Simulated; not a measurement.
A sublattice moved along a line in MoP2

All numbers below come from an electronic-structure code, DFT PBEsol, scalar-relativistic, plane waves, PAW. Cutoff 420 eV, Γ-centred 16×16×10 k-points, Gaussian smearing of 0.15 eV. No spin polarisation. Energies are free energies at this smearing, counted from the undisturbed cell; pressure is positive in compression.

Reference structure (relaxed at this level; it needn't be the usual structure):

```
CELL_PARAMETERS angstrom
1.56197 -5.56966 0.00000
1.56197 5.56966 0.00000
0.00000 0.00000 4.95324
ATOMIC_POSITIONS crystal
Mo 0.90678 0.09322 0.49768
Mo 0.09322 0.90678 0.99768
P 0.56990 0.43010 0.37992
P 0.43010 0.56990 0.87992
P 0.29680 0.70320 0.19740
P 0.70320 0.29680 0.69740
```

Every Mo atom is moved by x along the Cartesian unit vector (-1.000, 0.000, 0.000); the cell and all other atoms stay fixed. The cell is metallic on the mesh throughout.

| x (Å) | ΔE (meV/cell) | force along x on the moved atoms (eV/Å) | pressure (GPa) |
| --- | --- | --- | --- |
| -0.2000 | 585.1 | 5.77 | 3.2 |
| -0.1000 | 147.7 | 2.95 | 0.8 |
| 0.0000 | 0.0 | 0.00 | 0.0 |
| 0.0500 | 37.0 | ? | ? |
| 0.1500 | 331.1 | -4.38 | 1.8 |
| 0.1750 | 449.4 | -5.08 | 2.5 |

By symmetry 0.2000 repeats -0.2000, -0.1500 repeats 0.1500, 0.1000 repeats -0.1000, -0.0500 repeats 0.0500 in energy; the slope of the energy along the path changes sign there.

(1) Give the withheld values.

Results:

(1) force along x on the moved atoms (eV/Å) at x (Å) = 0.0500: -1.48; pressure (GPa) at x (Å) = 0.0500: 0.2.

Cost: 6 runs of about 4.6 core-minutes in all, on AMD EPYC 9R45 (Zen 5) (shared hosts).